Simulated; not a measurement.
**How much does the functional matter for the cell of ZnCu$_{2}$SnSe$_{4}$?**

The starting cell, a database entry at a slightly rescaled volume:

```
Sn Se Cu Zn
1.0
     0.00000    5.67038    0.00000
     5.67038    0.00000    0.00000
     2.83519    2.83519   -5.65114
Sn Se Cu Zn
1 4 2 1
Direct
  0.50000 0.50000 0.00000
  0.63010 0.63010 0.25720
  0.36990 0.88730 0.74280
  0.11270 0.11270 0.25720
  0.88730 0.36990 0.74280
  0.75000 0.25000 0.50000
  0.25000 0.75000 0.50000
  0.00000 0.00000 0.00000
```

Atoms and cell were relaxed at zero pressure with plane-wave PAW DFT (one set of PAW datasets, made under PBE, for all functionals; 420 eV, r2SCAN 500 eV; 6×6×6 Γ-centred mesh, fermi-dirac occupations of width 0.020 eV; no spin polarisation, no spin-orbit coupling, no dispersion correction), keeping the symmetry (I-42m, No. 121).

Task: What cells and energies do LDA, PBEsol, PBE, r2SCAN give?

Result: The relaxed conventional cells:

```json
{"functional": "LDA", "a (Å)": "5.595", "c (Å)": "11.200", "volume (Å³/atom)": "21.91", "formation energy (eV/atom)": "-0.353"}
{"functional": "PBEsol", "a (Å)": "5.657", "c (Å)": "11.320", "volume (Å³/atom)": "22.64", "formation energy (eV/atom)": "-0.359"}
{"functional": "PBE", "a (Å)": "5.762", "c (Å)": "11.531", "volume (Å³/atom)": "23.93", "formation energy (eV/atom)": "-0.388"}
{"functional": "r2SCAN", "a (Å)": "5.687", "c (Å)": "11.427", "volume (Å³/atom)": "23.10", "formation energy (eV/atom)": "-0.472"}
```

LDA gives the smallest volume and PBE the largest, 9.2 % more, the usual order, since LDA overbinds and PBE's gradient terms loosen the lattice. PBEsol lies 3.3 % and r2SCAN 5.4 % over LDA. The formation energies span 0.12 eV an atom, lowest under r2SCAN.

Caveats: each relaxation keeps the start's symmetry, so a distorted cell may lie lower; computed cells are at 0 K with fixed nuclei; formation energies are at zero smearing against the elements' usual phases under the same functional, gases as free molecules, uncorrected.

Timing: 5 timed runs behind this (inputs of 8 atoms) took 3.6 to 7.7 min of wall time each (median 3.9 min), on 2 threads of Arm Neoverse N1. Launch command: `dft run input.yaml --threads 2 --pin off --max-ram 5632MiB --backend cpu --events-out ev --progress --plain --runs-dir out`. The hosts were shared with other jobs. The program was a development build.
